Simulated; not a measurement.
TiRh: a vibration from a frozen displacement

Level of theory: DFT PBEsol, scalar-relativistic, plane waves, PAW. Settings: plane waves to 420 eV, k-mesh 16×16×14 (Γ-centred), Gaussian smearing 0.15 eV. No spin polarisation. Energies are free energies at this smearing, counted from the undisturbed cell; pressure is positive in compression.

The starting cell (as given, not relaxed at this level; it stands at -6.7 GPa, and it needn't be the usual structure):

```
Ti Rh
1.0
     2.98800    0.00000    0.00000
     0.00000    2.98800    0.00000
     0.00000    0.00000    3.35000
Ti Rh
1 1
Direct
  0.50000 0.50000 0.50000
  0.00000 0.00000 0.00000
```

Every Ti atom is moved by x along the Cartesian unit vector (0.000, 1.000, 0.000); the cell and all other atoms stay fixed. The cell's volume is 29.91 Å³; the moved atoms weigh 47.867 u together and the others 102.906 u. Some rows repeat others by symmetry and weren't run.

```csv
x (Å),ΔE (meV/cell),total force on the moved atoms along the move (eV/Å),pressure (GPa)
-0.5000,374.45,1.4974,4.2040
-0.4375,290.68,1.1987,2.0184
-0.3750,221.80,1.0287,-0.0484
-0.3125,160.47,0.9345,-1.9582
-0.2500,105.91,0.8019,-3.6081
-0.1875,60.95,0.6323,-4.9486
-0.1250,27.48,0.4350,-5.9337
-0.0625,6.92,0.2210,-6.5279
0.0000,0.00,0.0000,-6.7268
0.0625,6.92,-0.2210,-6.5279
0.1250,27.48,-0.4350,-5.9337
0.1875,60.95,-0.6323,-4.9486
0.2500,105.91,-0.8019,-3.6081
0.3125,160.47,-0.9345,-1.9582
0.3750,221.80,-1.0287,-0.0484
0.4375,290.68,-1.1987,2.0184
0.5000,374.45,-1.4974,4.2040
```

Question: What frequency belongs to this motion?

Answer: The force constant is k = −dF/dx = 3.536 eV/Å², from the parabola through x = -0.0625, 0 and 0.0625. In every cell the moved atoms swing against the rest, so the mass is μ = m₁m₂/(m₁ + m₂) = 32.670 u, and ν̃ = 521.5 cm⁻¹ × √(|k|/μ) = 172 cm⁻¹, at this cell's pressure of -6.7 GPa. To first order in x, and within 1 %, the force on every atom lies along the move and, within each of the two groups, in proportion to the atom's mass, so this is itself a mode at the zone centre of this cell.

Question: How far does the harmonic law reach?

Answer: At x = -0.500 Å, kx²/2 = 442.00 meV against the computed 374.45 meV (-15.3 %): the well softens in this direction at large amplitude.

Question: The pressure changes with x². What does that say about the frequency under compression?

Answer: With E = k(V)x²/2, k ∝ V^(−2γ) and x scaling with the cell as V^(1/3), P − P0 = −∂E/∂V = (2γ − 2/3) ΔE/V. At x = 0.1250 Å, V(P − P0) = 29.91 × 0.79309 / 160.2 eV = 148.05 meV and ΔE = 27.48 meV, so γ = 1/3 + V(P − P0)/(2ΔE) = 3.03. This is the Grüneisen parameter of the motion under uniform scaling of the cell: shrinking the cell evenly by 1 % in volume raises the frequency by about 3.03 %.

In a metal these slopes depend on the k mesh and the smearing.

Run times: 9 of the runs behind this (PBEsol single point; inputs of 2 atoms) took 13 to 31 s of wall time each (median 23 s), on one thread of Arm Neoverse V1 or Arm Neoverse V2. Launch command: `dft run input.yaml --threads 1 --pin off --max-ram 2560MiB --backend cpu --events-out ev --progress --plain --runs-dir out`. The hosts were shared, and the program was a development build.
